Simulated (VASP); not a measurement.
The system is InGaP2.

```xyz
4
Lattice="2.0274 1.1705 6.6343 -2.0274 1.1705 6.6343 0.0000 -2.3410 6.6343" Properties=species:S:1:pos:R:3 pbc="T T T"
In    0.0000    0.0000    9.9466
Ga    0.0000    0.0000   19.8987
P     0.0000    0.0000    7.3650
P     0.0000    0.0000   17.5231
```

The cell comes from a database or a generator and needn't be the stable form of this composition.

| Item | Value |
| --- | --- |
| Program | VASP 6.6.1 |
| Task | relaxation of cell and atoms |
| Functional | LDA |
| Potentials or basis | VASP PAW LDA potentials, release 64 (In_d, Ga_d, P) |
| Cutoff | 600 eV |
| k mesh | 8 × 8 × 8 |
| Occupations | gaussian, width 0.02 eV |
| Spin | no spin polarisation |

At the start: pressure -4.3 GPa; volume 23.62 Å³/atom.

Q: Where does the relaxation end?

A: Over 7 steps the energy falls by 21.0 meV/atom and the volume is 22.17 Å³/atom (-6.1 %); space group R3m (No. 160, to 0.05 Å).

The path:
```csv
step,energy change (eV),largest force (eV/Å),pressure (GPa),volume (Å³)
1,0.0000,0.0721,-4.35,94.46
2,-0.0616,0.1486,2.64,85.97
3,-0.0833,0.0986,-0.03,88.68
4,-0.0833,0.1006,0.09,88.57
5,-0.0839,0.0541,0.10,88.52
6,-0.0841,0.0328,0.10,88.49
7,-0.0842,0.0096,-0.06,88.68
```

Final structure:
```
In Ga P
1.0
     1.98383    1.14536    6.50500
    -1.98383    1.14536    6.50500
     0.00000   -2.29073    6.50500
In Ga P
1 1 2
Direct
  0.49925 0.49925 0.49925
  0.99999 0.99999 0.99999
  0.37010 0.37010 0.37010
  0.88065 0.88065 0.88065
```

Caveat: spin-orbit coupling is left out, which moves the levels of the heavy elements.

Time and hardware: the LDA cell relaxation behind this (4 atoms in its input) needed 7.5 min on 2 MPI ranks of Intel Xeon 6975P-C (Granite Rapids). Launch command: `mpirun -np 2 vasp_std > vasp.out`. The host was shared with other jobs.
